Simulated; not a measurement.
# Notes on CaGaSiH

```
CELL_PARAMETERS angstrom
4.13067 0.00000 0.00000
-2.06534 3.57727 0.00000
0.00000 0.00000 4.80887
ATOMIC_POSITIONS crystal
H 0.66670 0.33330 0.92500
Si 0.33330 0.66670 0.43370
Ga 0.66670 0.33330 0.55680
Ca 0.00000 0.00000 0.00000
```

Level: PBEsol, spin-orbit coupling; 420 eV; 7×7×6 Γ-centred mesh; fermi-dirac occupations (width 0.1 eV); the program, fixed geometry.

The state carries no moments; the state need not be the lowest.

(1) Is there a gap?

(2) What is the formation energy?

(3) Where is the largest force?

(4) How is the charge shared?

(5) Is the cell too large or too small?

Origin: a database entry at a rescaled volume. Caveats: the gap is not wide against the smearing.

## Answers

(1) Counting bands on this mesh leaves a gap of 0.24 eV, but it is narrow, so a finer mesh and a narrower smearing would have to settle it.

(2) -0.41 eV an atom against the elements' usual phases (free molecules for gases, crystals otherwise, with no correction for O₂ or N₂), so it is bound against them; other compounds may still compete. Relaxing would lower it.

(3) The largest is on Si2: 0.06 eV/Å, components (0.00, 0.00, 0.06). It makes 76° with the line to a nearest neighbour, Ga3 at 2.46 Å.

(4) Bader charges in e: Ca +1.38, Ga +0.04, Si -0.85, H -0.57. In the mean Ca gives up most and Si takes most.

(5) The pressure is -3.9 GPa (compression positive), so with the atoms held at these fractions the cell would first shrink.

Cost: the run behind this (4 atoms in its input) took 48 s (wall time) on 2 threads (processor not recorded). The program was a development build.
